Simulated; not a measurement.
Input and command of a calculation (plane waves; scalar-relativistic PAW potentials unless the input names others):

```yaml
crystal:
  lattice:
    - [6.8959416744, 0.0, 0.0]
    - [-3.4479708372, 5.9720606731, 0.0]
    - [0.0, 0.0, 3.4443251906]
  atoms:
    - { symbol: Hf, position: [0.4072702901, 0.4072702901, 0.5] }
    - { symbol: Hf, position: [0.5927297099, 0.0, 0.5] }
    - { symbol: Hf, position: [0.0, 0.5927297099, 0.5] }
    - { symbol: Al, position: [0.7485387612, 0.7485387612, 0.0] }
    - { symbol: Al, position: [0.2514612388, 0.0, 0.0] }
    - { symbol: Al, position: [0.0, 0.2514612388, 0.0] }
    - { symbol: Ni, position: [0.6666666667, 0.3333333333, 0.0] }
    - { symbol: Ni, position: [0.3333333333, 0.6666666667, 0.0] }
    - { symbol: Ni, position: [0.0, 0.0, 0.5] }
basis:
  ecutwfc: 420
kpoints:
  mp_grid: { grid: [6, 6, 10], kspacing: 0.3 }
hamiltonian:
  xc: pbe
scf:
  occupations: { method: gaussian, width: 0.1 }
  max_iter: 50
output:
  forces: true
  eigenvalues: true
  stress: true
```

```bash
dft run input.yaml --threads 1 --pin off --max-ram 2560MiB --backend cpu --events-out ev --progress --plain --runs-dir out
```

Task: What will the program do with this input?

Result: The program refuses it, because of a mesh typed together with a spacing (kpoints.mp_grid.kspacing: not typed → 0.3). Without that key it is accepted.

Abridged log:
```
Error: invalid value for `kpoints.mp_grid.kspacing`: mutually exclusive with `grid` — set one or the other
```